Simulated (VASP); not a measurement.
LiTaO3, 10 atoms in the cell. Symmetry: R3c, No. 161, trigonal system. The conventional cell has a = 5.140 Å, b = 5.140 Å, c = 13.772 Å, α = 90.00°, β = 90.00°, γ = 120.00°. Li (site symmetry 3) has 6 O at 2.03 to 2.28 Å as nearest neighbours. Around Ta (site symmetry 3) lie 6 O at 1.92 to 2.06 Å. O (site symmetry 1) has 2 Ta at 1.92 to 2.06 Å and 1 Li at 2.03 Å as nearest neighbours. 

| Item | Value |
| --- | --- |
| Program | VASP 6.6.1 |
| Task | single point |
| Functional | PBEsol |
| Potentials or basis | VASP PAW PBE potentials, release 64 (Li_sv, Ta_pv, O) |
| Cutoff | 520 eV |
| k mesh | 9 × 9 × 9 |
| Occupations | gaussian, width 0.02 eV |
| Spin | no spin polarisation |
| Further INCAR settings | ALGO = Fast; EDIFF = 1e-06; NBANDS = 43 |

Potentials or basis: VASP PAW PBE potentials, release 64 (Li_sv, Ta_pv, O).

Launch:

```sh
$ cat potpaw_PBE.64/Li_sv/POTCAR potpaw_PBE.64/Ta_pv/POTCAR potpaw_PBE.64/O/POTCAR > POTCAR
$ mpirun -np 1 vasp_std > vasp.out
```

Hardware: 1 thread of Intel(R) Xeon(R) 6975P-C (Granite Rapids), with other jobs on the host.

Q: How long does it take, and how much memory?

A: It took 9.4 min on 1 thread of Intel(R) Xeon(R) 6975P-C (Granite Rapids), with other jobs on the host, peak memory 0.47 GiB. Counts: scf iterations 29, k points 85.
